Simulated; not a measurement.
# FeSi2 (Linzhiite) (P4/mmm): reference runs

How does FeSi2 (Linzhiite) come out in PBE? The cell is run as given and disturbed.

Program: an electronic-structure code. These are calculated values, not measurements. Logs are shortened: lines on timing, memory, paths and dates and some standing lists are left out, and cuts for length are marked.

## (1) The structure

It takes space group P4/mmm (No. 123, tetragonal). Conventional cell: a = 2.684 Å, b = 2.684 Å, c = 5.128 Å, α = 90.00°, β = 90.00°, γ = 90.00°. Fe (site symmetry 4/mmm) is surrounded by 8 Si at 2.35 Å and 4 Fe at 2.68 Å. Si (site symmetry 4mm) is surrounded by 4 Fe at 2.35 Å and 5 Si at 2.36 to 2.68 Å.

## (2) Single point, PBE, collinear spin, ferromagnetic start

The input, input.yaml:

```yaml
crystal:
  lattice:
    - [2.684, 0.0, 0.0]
    - [0.0, 2.684, 0.0]
    - [0.0, 0.0, 5.128]
  atoms:
    - { symbol: Fe, position: [0.0, 0.0, 0.0], spin: 3.0 }
    - { symbol: Si, position: [0.5, 0.5, 0.73] }
    - { symbol: Si, position: [0.5, 0.5, 0.27] }
kpoints:
  mp_grid: { grid: [10, 10, 5] }
scf:
  occupations: { method: fermi_dirac, width: 0.05 }
hamiltonian:
  xc: pbe
  pseudopotentials: { kind: all_electron, lapw: { basis_error: 0.001 } }
magnetization:
  spin_polarized: true
output:
  forces: true
  stress: true
  eigenvalues: true
  populations: true
```

Potentials or basis: all-electron LAPW, scalar-relativistic.

On the command line:

```
$ dft run input.yaml --threads 4 --pin off --max-ram 12288MiB --backend cpu --events-out ev --progress --plain --runs-dir out
```

Standard output:

```text
Warning: RAYON_NUM_THREADS=4 ignored (pool sized by the plan → 4); use --threads N
Fe: projections on atomic orbitals take those of the free atom 1s2 2s2 2p6 3s2 3p6 3d6 4s2, of charge +0.00 (hamiltonian.pseudopotentials.projection_atoms)
Si: projections on atomic orbitals take those of the free atom 1s2 2s2 2p6 3s2 3p2, of charge +0.00 (hamiltonian.pseudopotentials.projection_atoms)
LAPW: plane waves up to 8.697 Å⁻¹, error target 1.0e-3 eV per atom; small_component_spin mean_spin; Si in spheres of 1.073 Å, 12 of its electrons in bands, Dirac shells []; Fe in spheres of 1.276 Å, 16 of its electrons in bands, Dirac shells [] (how accurate: hamiltonian.pseudopotentials.lapw.basis_error, Limitations)
Engine: dft, aarch64-unknown-linux-gnu
Pseudopotentials: kind: all_electron
Pseudopotential: Fe, LAPW, valence charge 16, lapw/all_electron/scalar/gaussian/Fe, Koelling and Harmon's equation, gaussian nucleus
Pseudopotential: Si, LAPW, valence charge 12, lapw/all_electron/scalar/gaussian/Si, Koelling and Harmon's equation, gaussian nucleus
Functional definition: PBE
  parameter kappa = 0.804
  parameter beta = 0.06672455060314922
  exchange = pbe_x(kappa = kappa, mu = beta*pi^2/3)
  correlation = pbe_c(beta = beta)
Crystal: 3 atoms, lattice volume = 36.941 Å³
Basis set: ecut = 288.1764078855448 eV, 403 PW (Γ), exchange–correlation at level 2
Bands: 26, of which v1, the nominal top of the filled ones, is band 20 counted from 1 (19 counted from 0)
Symmetry: 16 space group operations
Space group: P4/mmm (ITA 123), of the structure as read, at distance tolerance 3.3e-5 Å
Magnetic group: BNS 123.339 (UNI 999), of the structure as read, at distance tolerance 3.3e-5 Å
k-points: 63 of 500
Non-local potential: Fe, projectors of the file, none
Non-local potential: Si, projectors of the file, none
Initial density: superposition of atomic densities (chi_scale 0.1, normalization cell)
Starting moments: Σ|m| = 3 μB on 1 of 3 sites
Initial wavefunctions: plane waves of lowest kinetic energy (no species holds an atomic orbital)
Functional: x = pbe(κ = 0.804, μ = 0.2195149727645171), c = pbe(β = 0.06672455060314922)
iter 1 solved again at ethr=1.07e-2 eV; its pass at ethr=1.00e-1 eV (dr2=4.28e0 eV) is discarded
SCF iter   1: F=—  HF=-50420.961527 eV  |F-HF|=—  |Δ(HF+E_count)|=         —  Δρ=8.07e-2 (↑4.52e-2 ↓8.07e-2)  dr2=4.28e0  dr2_m=1.17e0  M=0.585 μB ∫|m|=0.875 μB  β_m=0.30  ethr=1.07e-2  ⟨swp⟩=2.0  Hψ=22467  notcnv=0
Mixer restart at iter 1: flushing history
preconditioner: auto → Kerker (q_TF=auto, 2.765 Å⁻¹)  [metal: Δε(μ)=0.040 eV  Ē_g=9.206 eV  σ=0.050 eV  W_gap=0.19  n_scr=16 (ndim 8)  ℏωp=24.4 eV  f_vac=0.000  D(μ)=1.66/eV (n_scr^D=16)]
spin=Collinear: Kerker preconditioning applied to the charge; magnetization (m = ρ↑ − ρ↓) channel mixes plain (no charge-response kernel on spin).
SCF iter   2: F=—  HF=-50420.595279 eV  |F-HF|=—  |Δ(HF+E_count)|=   3.66e-1  Δρ=5.98e-2 (↑3.77e-2 ↓5.98e-2)  dr2=2.18e0  dr2_m=7.04e-1  M=0.446 μB ∫|m|=0.695 μB  β_m=0.65  ethr=1.07e-2  ⟨swp⟩=2.0  Hψ=9452  notcnv=0
SCF iter   3: F=—  HF=-50421.431099 eV  |F-HF|=—  |Δ(HF+E_count)|=   8.36e-1  Δρ=3.22e-2 (↑3.22e-2 ↓2.59e-2)  dr2=3.50e0  dr2_m=6.37e-3  M=0.396 μB ∫|m|=0.505 μB  β_m=0.47  ethr=5.45e-3  ⟨swp⟩=2.6  Hψ=9621  notcnv=0
iter 4 solved again at ethr=1.92e-4 eV; its pass at ethr=5.45e-3 eV (dr2=7.68e-2 eV) is discarded
SCF iter   4: F=—  HF=-50419.763274 eV  |F-HF|=—  |Δ(HF+E_count)|=    1.67e0  Δρ=5.38e-3 (↑5.38e-3 ↓3.70e-3)  dr2=7.66e-2  dr2_m=1.05e-3  M=0.157 μB ∫|m|=0.263 μB  β_m=0.73  ethr=1.92e-4  ⟨swp⟩=2.1  Hψ=16553  notcnv=0  defer=1
SCF iter   5: F=—  HF=-50419.778577 eV  |F-HF|=—  |Δ(HF+E_count)|=         —  Δρ=2.69e-3 (↑2.64e-3 ↓2.69e-3)  dr2=3.45e-2  dr2_m=3.36e-4  M=0.151 μB ∫|m|=0.229 μB  β_m=0.87  ethr=1.91e-4  ⟨swp⟩=2.1  Hψ=9290  notcnv=0
the basis was enlarged: its passes take 1.1 MiB over the memory plan, 4 of 4 planned eigensolver slots
SCF iter   6: F=—  HF=-50419.774255 eV  |F-HF|=—  |Δ(HF+E_count)|=   4.32e-3  Δρ=8.09e-4 (↑7.72e-4 ↓8.09e-4)  dr2=2.79e-3  dr2_m=4.54e-6  M=0.130 μB ∫|m|=0.177 μB  β_m=0.93  ethr=8.62e-5  ⟨swp⟩=2.2  Hψ=9362  notcnv=0
SCF iter   7: F=—  HF=-50419.773927 eV  |F-HF|=—  |Δ(HF+E_count)|=   3.28e-4  Δρ=2.69e-4 (↑2.33e-4 ↓2.69e-4)  dr2=1.06e-4  dr2_m=5.61e-6  M=0.117 μB ∫|m|=0.158 μB  β_m=0.97  ethr=6.96e-6  ⟨swp⟩=2.0  Hψ=8749  notcnv=0
SCF iter   8: F=—  HF=-50419.773979 eV  |F-HF|=—  |Δ(HF+E_count)|=   5.14e-5  Δρ=1.68e-4 (↑1.68e-4 ↓6.91e-5)  dr2=3.46e-5  dr2_m=2.44e-6  M=0.111 μB ∫|m|=0.149 μB  β_m=0.91  ethr=2.64e-7  ⟨swp⟩=3.0  Hψ=9190  notcnv=0
SCF iter   9: F=—  HF=-50419.773967 eV  |F-HF|=—  |Δ(HF+E_count)|=   1.16e-5  Δρ=7.78e-5 (↑7.78e-5 ↓2.63e-5)  dr2=1.02e-5  dr2_m=4.38e-7  M=0.109 μB ∫|m|=0.146 μB  β_m=0.95  ethr=8.64e-8  ⟨swp⟩=2.0  Hψ=8748  notcnv=0
SCF iter  10: F=—  HF=-50419.773966 eV  |F-HF|=—  |Δ(HF+E_count)|=   1.17e-6  Δρ=2.09e-5 (↑2.09e-5 ↓1.25e-5)  dr2=2.25e-7  dr2_m=8.08e-8  M=0.107 μB ∫|m|=0.143 μB  β_m=0.98  ethr=2.56e-8  ⟨swp⟩=2.0  Hψ=8750  notcnv=0
SCF iter  11: F=—  HF=-50419.773966 eV  |F-HF|=—  |Δ(HF+E_count)|=   3.43e-7  Δρ=1.02e-5 (↑7.05e-6 ↓1.02e-5)  dr2=8.18e-8  dr2_m=1.35e-8  M=0.106 μB ∫|m|=0.142 μB  β_m=0.99  ethr=5.62e-10  ⟨swp⟩=3.0  Hψ=9407  notcnv=0
SCF iter  12: F=—  HF=-50419.773966 eV  |F-HF|=—  |Δ(HF+E_count)|=   8.71e-8  Δρ=4.73e-6 (↑2.31e-6 ↓4.73e-6)  dr2=2.48e-8  dr2_m=1.57e-9  M=0.106 μB ∫|m|=0.141 μB  β_m=0.92  ethr=2.05e-10  ⟨swp⟩=3.0  Hψ=9488  notcnv=0
SCF iter  13: F=—  HF=-50419.773966 eV  |F-HF|=—  |Δ(HF+E_count)|=   2.02e-8  Δρ=9.23e-7 (↑9.23e-7 ↓9.09e-7)  dr2=1.48e-9  dr2_m=1.40e-11  M=0.106 μB ∫|m|=0.141 μB  β_m=0.96  ethr=6.20e-11  ⟨swp⟩=2.5  Hψ=8922  notcnv=0
SCF iter  14: F=-50419.773966 eV  HF=-50419.773966 eV  |F-HF|=1.62e-9  |Δ(HF+E_count)|=  2.18e-11  Δρ=4.76e-7 (↑4.76e-7 ↓3.59e-7)  dr2=5.00e-10  dr2_m=5.20e-12  M=0.106 μB ∫|m|=0.141 μB  ethr=3.70e-12  ⟨swp⟩=2.3  Hψ=8788  notcnv=0
SCF 1 converged in 14 iterations: F = -50419.773966 eV  dr2 = 5.00e-10
SCF converged after 14 iterations
Magnetization: 0.1058 μB (20.0529 up, 19.9471 down)
Absolute magnetization: 0.1409 μB (∫|ρ↑−ρ↓|)
Spin contamination: 0.0013 ħ² per cell (⟨S²⟩ above its minimum at these occupations)
Per-site moments (μB) at R_I (Å): [(0.11267525832719905, 1.276288444266721), (-0.002700192633183107, 1.0729527585736645), (-0.002700192633183107, 1.0729527585736645)]
Free energy (F): -50419.773966 eV
Harris-Foulkes:  -50419.773966 eV  (|F-HF|=1.62e-9)
Internal energy: -50419.765209 eV  (E = F + TS)
E sigma→0 (E₀):  -50419.769587 eV
Entropy (-TS):   -0.008758 eV (-2.919 meV/atom)
Fermi energy:    15.752529 eV
--- Per-component energies (eV) ---
  E_band       = -1566.446342
  E_kinetic    = 50942.361334
  E_xc         = -2663.269299
  E_electrostatic = -98698.857244  (all electrons and nuclei)
  E_smearing   = -0.008758  (= −TS)
  E_closure    = 0.000000  (closes the sum)
  E_atoms      = -50398.718381  (free atoms, spherical and without spin; not in F)
  Σ components = -50419.773966   (vs F -50419.773966, Δ=0.00e0)
  Basis errors (estimates in eV, not in F): energy 3.6e-4 per atom: plane waves 3.2e-4 (1.8e-4 summed), levels above the bands 9.0e-34, relativity 1.2e-8, radial functions 4.0e-5, core shells 1.6e-9; eigenvalues (radial functions only) 1.6e-6; not estimated: angular momenta, meshes, grids; target (lapw.basis_error) 1.0e-3; muffin-tin radii Si 1.073 Å, Fe 1.276 Å
--- Forces (eV/Å), atoms counted from 1 ---
  atom   1  Fe     0.00000000     0.00000000     0.00000000
  atom   2  Si     0.00000000     0.00000000    -0.46045135
  atom   3  Si     0.00000000     0.00000000     0.46045135
  max |Σ_I F_I| component: 5.55e-17 eV/Å
--- Stress (GPa, compression-positive) ---
        4.480737       0.000000       0.000000
        0.000000       4.480737       0.000000
        0.000000       0.000000       2.076848
  P = ⅓ Tr σ = 3.6794 GPa (36.794 kbar)
--- Band table (eV; the first three rows and the last of 126) ---
  k-point 0 ↑: bands = ["-118.9608", "-118.9588", "-75.0146", "-75.0146", "-75.0133", "-75.0133", "-74.9842", "-74.9675", "-71.4201", "-37.5546", "-37.5546", "-37.3920", "1.7551", "6.5087", "7.7447", "12.0599", "14.0379", "14.1800", "14.1800", "15.0407", "20.2838", "20.2838", "22.1679", "22.8863", "23.7133", "23.8178"]
  k-point 1 ↑: bands = ["-118.9608", "-118.9589", "-75.0146", "-75.0146", "-75.0134", "-75.0134", "-74.9835", "-74.9682", "-71.4201", "-37.5546", "-37.5546", "-37.3920", "1.9764", "5.2015", "9.2748", "12.0660", "13.9389", "14.1647", "14.1647", "15.0409", "20.2874", "20.5326", "20.5326", "22.5118", "24.1478", "24.1478"]
  k-point 2 ↑: bands = ["-118.9607", "-118.9590", "-75.0145", "-75.0145", "-75.0135", "-75.0135", "-74.9822", "-74.9695", "-71.4201", "-37.5546", "-37.5546", "-37.3920", "2.6204", "3.7740", "11.1215", "12.0760", "13.5341", "14.1405", "14.1405", "15.0411", "18.4438", "21.1727", "21.1727", "22.1420", "22.7880", "22.7880"]
  k-point 62 ↓: bands = ["-118.9603", "-118.9586", "-75.0202", "-75.0202", "-75.0192", "-75.0192", "-74.9823", "-74.9695", "-71.2574", "-37.5172", "-37.5172", "-37.2742", "8.1829", "10.4699", "10.4699", "11.3259", "12.2954", "12.2954", "13.9349", "16.0756", "16.3372", "16.3372", "17.0688", "18.2822", "19.6470", "19.9472"]
--- Löwdin populations: 3 sites ---
  site symbol       q [e]    m [muB]
     0     Fe     25.6828     0.1166
     1     Si     13.9912    -0.0033
     2     Si     13.9912    -0.0033
  spilling = 0.006202 (of n_electrons = 54.000000)
```

Wall time 12 s (4 threads of Arm Neoverse V2, shared host); peak memory 0.64 GiB.

What came out:

* Free energy: -50419.7740 eV
* Pressure: 3.7 GPa
* Largest force: 0.460 eV/Å
* Band gap on the k mesh: none (metal or under the smearing width)
* Net moment: 0.11 μB per cell
* Absolute moment: 0.14 μB per cell
* Site moments: Fe +0.11; Si -0.00 μB

Forces in eV/Å, atoms in the order of the input:
```
Fe   0.000  0.000  0.000
Si   0.000  0.000 -0.460
Si   0.000  0.000  0.460
```

Levels at points of the mesh, in eV from the Fermi level:
Spin up:
```
             k point  band 16  band 17  band 18  band 19  band 20  band 21  band 22  band 23  band 24  band 25
  (0.00, 0.00, 0.00)    -3.69    -1.71    -1.57    -1.57    -0.71     4.53     4.53     6.42     7.13     7.96
 (0.00, -0.50, 0.00)    -4.49    -3.87    -3.24    -2.16    -1.16     0.04     1.39     2.26     7.85     8.58
(-0.50, -0.50, 0.00)    -4.48    -4.48    -3.26    -2.29     0.05     0.38     2.58     2.98     2.98     3.42
```
Spin down:
```csv
k point,band 18,band 19,band 20,band 21,band 22,band 23
"(0.00, 0.00, 0.00)",-1.51,-1.51,-0.66,4.53,4.53,6.41
"(0.00, -0.50, 0.00)",-3.12,-2.12,-1.09,0.20,1.44,2.37
"(-0.50, -0.50, 0.00)",-3.25,-2.22,0.32,0.37,2.65,3.00
```

Caveat: the starting moments weren't kept.

## (3) Single point, PBE, collinear spin, ferromagnetic start (atoms moved at random, drawn with an rms of 0.05 Å)

input.yaml: that of step 2 with these lines changed.

```diff
@@ -6,5 +6,5 @@
   atoms:
-    - { symbol: Fe, position: [0.0, 0.0, 0.0], spin: 3.0 }
-    - { symbol: Si, position: [0.5, 0.5, 0.73] }
-    - { symbol: Si, position: [0.5, 0.5, 0.27] }
+    - { symbol: Fe, position: [-0.016563, -0.009349, -0.004149], spin: 3.0 }
+    - { symbol: Si, position: [0.514568, 0.50864, 0.733364] }
+    - { symbol: Si, position: [0.489497, 0.489768, 0.267663] }
 kpoints:
```

Potentials or basis: all-electron LAPW, scalar-relativistic.

On the command line:

```
$ dft run input.yaml --threads 4 --pin off --max-ram 12288MiB --backend cpu --events-out ev --progress --plain --runs-dir out
```

Standard output:

```text
Warning: RAYON_NUM_THREADS=4 ignored (pool sized by the plan → 4); use --threads N
Fe: projections on atomic orbitals take those of the free atom 1s2 2s2 2p6 3s2 3p6 3d6 4s2, of charge +0.00 (hamiltonian.pseudopotentials.projection_atoms)
Si: projections on atomic orbitals take those of the free atom 1s2 2s2 2p6 3s2 3p2, of charge +0.00 (hamiltonian.pseudopotentials.projection_atoms)
LAPW: plane waves up to 9.176 Å⁻¹, error target 1.0e-3 eV per atom; small_component_spin mean_spin; Si in spheres of 1.033 Å, 12 of its electrons in bands, Dirac shells []; Fe in spheres of 1.219 Å, 16 of its electrons in bands, Dirac shells [] (how accurate: hamiltonian.pseudopotentials.lapw.basis_error, Limitations)
Engine: dft, aarch64-unknown-linux-gnu
Pseudopotentials: kind: all_electron
Pseudopotential: Fe, LAPW, valence charge 16, lapw/all_electron/scalar/gaussian/Fe, Koelling and Harmon's equation, gaussian nucleus
Pseudopotential: Si, LAPW, valence charge 12, lapw/all_electron/scalar/gaussian/Si, Koelling and Harmon's equation, gaussian nucleus
Functional definition: PBE
  parameter kappa = 0.804
  parameter beta = 0.06672455060314922
  exchange = pbe_x(kappa = kappa, mu = beta*pi^2/3)
  correlation = pbe_c(beta = beta)
Crystal: 3 atoms, lattice volume = 36.941 Å³
Basis set: ecut = 320.76509701689815 eV, 475 PW (Γ), exchange–correlation at level 2
Bands: 26, of which v1, the nominal top of the filled ones, is band 20 counted from 1 (19 counted from 0)
Symmetry: 1 space group operations
Space group: P1 (ITA 1), of the structure as read, at distance tolerance 3.3e-5 Å
Magnetic group: BNS 1.1 (UNI 1), of the structure as read, at distance tolerance 3.3e-5 Å
k-points: 252 of 500 (time reversal used)
Non-local potential: Fe, projectors of the file, none
Non-local potential: Si, projectors of the file, none
Initial density: superposition of atomic densities (chi_scale 0.1, normalization cell)
[... 21 lines left out ...]
SCF iter  13: F=—  HF=-50419.722748 eV  |F-HF|=—  |Δ(HF+E_count)|=   1.10e-8  Δρ=7.71e-7 (↑7.71e-7 ↓7.31e-7)  dr2=9.70e-10  dr2_m=1.83e-11  M=0.116 μB ∫|m|=0.155 μB  β_m=0.98  ethr=3.90e-11  ⟨swp⟩=2.6  Hψ=35839  notcnv=0
SCF iter  14: F=-50419.722748 eV  HF=-50419.722748 eV  |F-HF|=1.53e-10  |Δ(HF+E_count)|=  3.64e-11  Δρ=2.60e-7 (↑2.60e-7 ↓2.16e-7)  dr2=8.56e-11  dr2_m=4.16e-12  M=0.116 μB ∫|m|=0.155 μB  ethr=2.43e-12  ⟨swp⟩=2.7  Hψ=35570  notcnv=0
SCF 1 converged in 14 iterations: F = -50419.722748 eV  dr2 = 8.56e-11
SCF converged after 14 iterations
Magnetization: 0.1157 μB (20.0579 up, 19.9421 down)
Absolute magnetization: 0.1555 μB (∫|ρ↑−ρ↓|)
Spin contamination: 0.0018 ħ² per cell (⟨S²⟩ above its minimum at these occupations)
Per-site moments (μB) at R_I (Å): [(0.126335952417735, 1.2187575212036899), (-0.0032508126882264676, 1.0327293031588374), (-0.0026628558714616446, 1.0327293031588374)]
Free energy (F): -50419.722748 eV
Harris-Foulkes:  -50419.722748 eV  (|F-HF|=1.53e-10)
Internal energy: -50419.714101 eV  (E = F + TS)
E sigma→0 (E₀):  -50419.718425 eV
Entropy (-TS):   -0.008646 eV (-2.882 meV/atom)
Fermi energy:    15.741398 eV
--- Per-component energies (eV) ---
  E_band       = -1567.305089
  E_kinetic    = 50943.093225
  E_xc         = -2663.422356
  E_electrostatic = -98699.384970  (all electrons and nuclei)
  E_smearing   = -0.008646  (= −TS)
  E_closure    = 0.000000  (closes the sum)
  E_atoms      = -50398.718381  (free atoms, spherical and without spin; not in F)
  Σ components = -50419.722748   (vs F -50419.722748, Δ=0.00e0)
  Basis errors (estimates in eV, not in F): energy 3.8e-4 per atom: plane waves 3.4e-4 (1.9e-4 summed), levels above the bands 6.7e-35, relativity 1.8e-8, radial functions 3.9e-5, core shells 7.1e-9; eigenvalues (radial functions only) 6.6e-7; not estimated: angular momenta, meshes, grids; target (lapw.basis_error) 1.0e-3; muffin-tin radii Si 1.033 Å, Fe 1.219 Å
--- Forces (eV/Å), atoms counted from 1 ---
  atom   1  Fe     0.50313755     0.24489328     0.42385880
  atom   2  Si    -0.48088749    -0.29118133    -1.16457112
  atom   3  Si    -0.02224962     0.04628824     0.74071404
  max |Σ_I F_I| component: 1.71e-6 eV/Å
--- Stress (GPa, compression-positive) ---
        5.812725       0.376638       1.807002
        0.376638       5.917392       1.323361
        1.807002       1.323361       2.721618
  P = ⅓ Tr σ = 4.8172 GPa (48.172 kbar)
--- Band table (eV; the first three rows and the last of 504) ---
  k-point 0 ↑: bands = ["-118.9992", "-118.9359", "-75.0542", "-75.0541", "-75.0159", "-74.9904", "-74.9875", "-74.9524", "-71.4603", "-37.6098", "-37.6036", "-37.4152", "1.7434", "6.4966", "7.7539", "11.9638", "14.0048", "14.1232", "14.1469", "14.9773", "20.2802", "20.2917", "22.1430", "22.9388", "23.7360", "23.7811"]
  k-point 1 ↑: bands = ["-118.9992", "-118.9359", "-75.0542", "-75.0541", "-75.0157", "-74.9904", "-74.9876", "-74.9526", "-71.4603", "-37.6098", "-37.6036", "-37.4152", "1.9614", "5.2066", "9.2633", "11.9696", "13.9267", "14.1063", "14.1257", "14.9773", "20.2390", "20.5204", "20.5583", "22.5481", "24.1504", "24.1707"]
  k-point 2 ↑: bands = ["-118.9992", "-118.9359", "-75.0542", "-75.0541", "-75.0154", "-74.9904", "-74.9876", "-74.9528", "-71.4603", "-37.6098", "-37.6036", "-37.4152", "2.5822", "3.8065", "11.0705", "11.9791", "13.5837", "14.0786", "14.0960", "14.9774", "18.4011", "21.1194", "21.1357", "22.1703", "22.8627", "22.8771"]
  k-point 251 ↓: bands = ["-118.9989", "-118.9358", "-75.0599", "-75.0599", "-75.0155", "-74.9962", "-74.9936", "-74.9533", "-71.2817", "-37.5522", "-37.5470", "-37.2918", "8.0576", "10.4401", "10.4510", "11.4645", "12.2155", "12.2177", "13.9147", "16.0457", "16.3780", "16.4088", "17.1299", "18.2684", "19.5952", "20.0428"]
--- Löwdin populations: 3 sites ---
  site symbol       q [e]    m [muB]
     0     Fe     25.6880     0.1294
     1     Si     13.9820    -0.0049
     2     Si     13.9929    -0.0036
  spilling = 0.006241 (of n_electrons = 54.000000)
```

populations.tsv:

```text
# site	symbol	l	j	q_up	q_dn
# orbitals = lowdin
# n_electrons = 54.000000
# spilling = 0.006241
# projection_atom_Fe: 1s2 2s2 2p6 3s2 3p6 3d6 4s2
# projection_atom_Si: 1s2 2s2 2p6 3s2 3p2
0	Fe	0_1S	-	0.999981	0.999981
0	Fe	0_2S	-	0.998973	0.998972
0	Fe	0_3S	-	0.975891	0.975899
0	Fe	0_4S	-	0.246836	0.247652
0	Fe	1_2P	-	2.999992	2.999992
0	Fe	1_3P	-	2.996839	2.996862
0	Fe	2_3D	-	3.690216	3.559956
1	Si	0_1S	-	0.999924	0.999924
1	Si	0_2S	-	0.993753	0.993760
1	Si	0_3S	-	0.599643	0.601196
1	Si	1_2P	-	2.998323	2.998323
1	Si	1_3P	-	1.396919	1.400257
2	Si	0_1S	-	0.999927	0.999927
2	Si	0_2S	-	0.993974	0.993981
2	Si	0_3S	-	0.602490	0.603931
2	Si	1_2P	-	2.998375	2.998375
2	Si	1_3P	-	1.399888	1.402043
```

Wall time 75 s (4 threads of Arm Neoverse V2, shared host); peak memory 1.3 GiB.

What came out:

| Quantity | Value |
| --- | --- |
| Free energy | -50419.7227 eV |
| Pressure | 4.8 GPa |
| Largest force | 1.293 eV/Å |
| Band gap on the k mesh | none (metal or under the smearing width) |
| Net moment | 0.12 μB per cell |
| Absolute moment | 0.16 μB per cell |
| Site moments | Fe +0.13; Si -0.00 μB |

Forces in eV/Å, atoms in the order of the input:
```
Fe   0.503  0.245  0.424
Si  -0.481 -0.291 -1.165
Si  -0.022  0.046  0.741
```

Caveat: the starting moments weren't kept.
